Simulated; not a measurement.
Band edges of Mg₂NCl (R-3m)

```xyz
4
Lattice="1.6466 0.9507 5.9381 -1.6466 0.9507 5.9381 0.0000 -1.9013 5.9381" Properties=species:S:1:pos:R:3 pbc="T T T"
Mg    0.0000    0.0000    3.9710
Mg    0.0000    0.0000   13.8434
N     0.0000    0.0000    8.9072
Cl    0.0000    0.0000    0.0000
```

Level of theory, where no other is named: r²SCAN, all-electron LAPW, scalar-relativistic. k mesh 8×8×8, fixed occupations, basis error target 1 meV/atom. The cell was relaxed by PAW under this functional. The structure is one entry of a database and needn't be the stable phase.

Extrema are searched on a 12×12×12 mesh and refined by Newton steps; masses come from band slopes 0.005 Å⁻¹ away, 1/m* = (1/ħ²) d²E/dk², negative for holes (the finite step makes the lightest masses up to about 3 % heavy). k is in units of the reciprocal vectors.

Q: Where are the band edges, and is the gap direct?

A: The valence maximum lies at Gamma (0.000, 0.000, 0.000) and the conduction minimum at Gamma (0.000, 0.000, 0.000), so the generalised Kohn-Sham gap of 3.131 eV is direct. A further conduction extremum at F (0.000, -0.500, -0.500) lies 0.740 eV from the edge (3 equivalent points).

Q: What are the electron masses at the edge?

A: The principal masses are 0.212, 0.299, 0.299 mₑ. One valley has a density-of-states mass (m₁m₂m₃)^(1/3) = 0.267; the direction-averaged conductivity mass 3/Σ(1/mᵢ) is 0.263 mₑ.

Q: Several bands lie at or near the hole edge, or its surface isn't an ellipsoid. What are the masses by direction?

A: 

| direction | branch from the edge | its level at the point (eV from the edge) | m*/mₑ |
| --- | --- | --- | --- |
| x | 1 | 0.000 | -2.04 |
| x | 2 | 0.000 | -0.266 |
| x | 3 | -1.033 | 21.7 |
| y | 1 | 0.000 | -2.04 |
| y | 2 | 0.000 | -0.266 |
| y | 3 | -1.033 | 21.7 |
| z | 1 | 0.000 | -15 |
| z | 2 | 0.000 | -15 |
| z | 3 | -1.033 | -0.241 |
| x+y | 1 | 0.000 | -2.04 |
| x+y | 2 | 0.000 | -0.266 |
| x+y | 3 | -1.033 | 21.7 |
| x+z | 1 | 0.000 | -3.62 |
| x+z | 2 | 0.000 | -0.523 |
| x+z | 3 | -1.033 | -0.487 |
| y+z | 1 | 0.000 | -4.31 |
| y+z | 2 | 0.000 | -0.511 |
| y+z | 3 | -1.033 | -0.487 |
| x+y+z | 1 | 0.000 | -2.64 |
| x+y+z | 2 | 0.000 | -0.401 |
| x+y+z | 3 | -1.033 | -0.738 |

Q: Along the Cartesian direction y+z the conduction slope is 0.1536 eV·Å one step out. What is it four steps out, and what does that say?

A: 0.6126 eV·Å, 3.987 times the first; a parabola would give 4, so the band is nearly parabolic here.

Q: What electronic dielectric constant and refractive index follow from the same bands (independent particles)?

A: ε∞ = (4.04, 4.04, 4.53), so n ≈ √ε∞ = 2.05 (mean over directions) well under the gap and the normal reflectivity is ((n − 1)/(n + 1))² = 0.119. Local fields, left out here, lower ε∞ by several per cent.

Q: Cells strained by ±0.5 % (all lengths, zz alone, equal engineering shears γ in yz, zx, xy; ions relaxed) give deformation potentials. How do the edge levels move, in eV per unit strain against the centre of the top valence set?

A: 

```csv
point,k,side,bands,level (eV),d/dlnV,d/dε_zz,d/dγ,split/ε_zz,split/γ
Gamma,0.00 0.00 0.00,valence,2,0.000,0.00,0.00,0.00*,0.00,4.26
Gamma,0.00 0.00 0.00,conduction,1,3.131,-5.72,-10.67,-0.02*,–,–
F,0.00 0.50 0.50,conduction,1,3.870,0.90,-2.01,3.59,–,–
F,0.50 0.00 0.50,conduction,1,3.870,0.90,-2.01,0.54,–,–
F,0.50 0.50 0.00,conduction,1,3.870,0.90,-2.01,-4.24,–,–
T,-0.50 -0.50 -0.50,valence,2,-0.029,0.09,0.25,0.00,0.00,4.68
T,-0.50 -0.50 -0.50,conduction,1,5.451,-8.81,-8.96,-0.01,–,–
L,-0.50 0.00 0.00,valence,1,-0.811,0.59,0.21,4.36,–,–
L,-0.50 0.00 0.00,conduction,1,4.991,1.42,0.90,4.68,–,–
L,0.00 -0.50 0.00,valence,1,-0.811,0.59,0.21,-4.53,–,–
L,0.00 -0.50 0.00,conduction,1,4.991,1.42,0.90,-2.87,–,–
L,0.00 0.00 -0.50,valence,1,-0.811,0.59,0.21,0.17,–,–
L,0.00 0.00 -0.50,conduction,1,4.991,1.42,0.90,-1.94,–,–
```

Sets with another level within 0.15 eV are left out, since it mixes in under strain; the reference set stays in any case. Entries marked * vanish by symmetry to first order; what they show is the residue of the finite step. These cells use a basis error target of 0.5 meV/atom.

Limits of these numbers: semilocal gaps are low, and what follows the gap (onsets, screening, light masses) shifts with it; without spin-orbit coupling, bands that meet at the valence top are not the light and heavy holes of experiment.

Timing: 9 timed runs behind this (inputs of 4 atoms) took 14 s to 4.6 min of wall time each (median 56 s), on 2 threads of Arm Neoverse V1. Among them: r2SCAN band structure, 2.8 min. Launch command: `dft run input.yaml --threads 2 --pin off --max-ram 6144MiB --backend cpu --events-out ev --progress --plain --runs-dir out`. The hosts were shared with other jobs. The program was a development build.
